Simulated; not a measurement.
Forms of P3Ir: one energy to predict

These are results of DFT PBE, scalar-relativistic, plane waves, PAW, not measurements. Settings: cutoff 420 eV, Γ-centred meshes spaced at most about 0.3 Å⁻¹, and about 0.25 Å⁻¹ or finer for metals (2π included), Gaussian smearing. No spin polarisation.

Temperature and zero-point effects are left out. Rows are sorted by volume; energies count from the lowest form computed. Coordination counts P atoms around Ir (those within 1.25 times the shortest such distance or 1.15 times the sum of covalent radii; a plus sign parts nearer from farther groups). The table shows 5 of 7 forms computed.

```
row      form             source  atoms  coordination  V (Å³/atom)  gap on mesh (eV)  ΔE (meV/atom)
  1     Im-3m           invented      4          Ir 6         14.5                 0            618
  2      R-3m           invented      8        Ir 3+3         15.2                 0              ?
  3      Im-3  Materials Project     16          Ir 6         16.5              0.13              0
  4       R-3           invented      8          Ir 6         19.6              0.59            464
  5  P6_3/mmc           invented      8        Ir 3+6         22.1              0.23            886
```

The cell of row 2:

```cif
data_structure
_symmetry_space_group_name_H-M 'R-3m:H'
_symmetry_Int_Tables_number 166
_cell_length_a 6.8846
_cell_length_b 6.8846
_cell_length_c 8.8595
_cell_angle_alpha 90.000
_cell_angle_beta 90.000
_cell_angle_gamma 120.000
_cell_volume 363.67
loop_
_atom_site_label
_atom_site_type_symbol
_atom_site_symmetry_multiplicity
_atom_site_Wyckoff_symbol
_atom_site_fract_x
_atom_site_fract_y
_atom_site_fract_z
_atom_site_occupancy
P1 P 18 h 0.50646 0.49354 0.27162 1
Ir1 Ir 6 c 0.33333 0.66667 0.92881 1
```

Problem. Estimate the missing energy, and say where the row ranks.

Solution. 0.54 eV/atom, which puts it above row 4 and below row 1. Counting P atoms around Ir, row 2 has Ir 3+3 and the lowest form (row 3) has Ir 6. Row 2 and the lowest form (row 3) both hold P–P units of three or more atoms.

Materials Project cells can be hypothetical, and an observed structure of this formula, if there is one, may be missing.

Weakly bound directions are ill-defined at this level, which has no dispersion term (P6_3/mmc), and this can change margins and order among such cells. Spin–orbit coupling, which can matter for Ir, is left out. Kohn–Sham gaps at this level usually fall short of measured ones. Cells relaxed within their symmetry can be saddle points. Some structure types and database cells were kept out of the candidates from the start, so a known form may be missing.
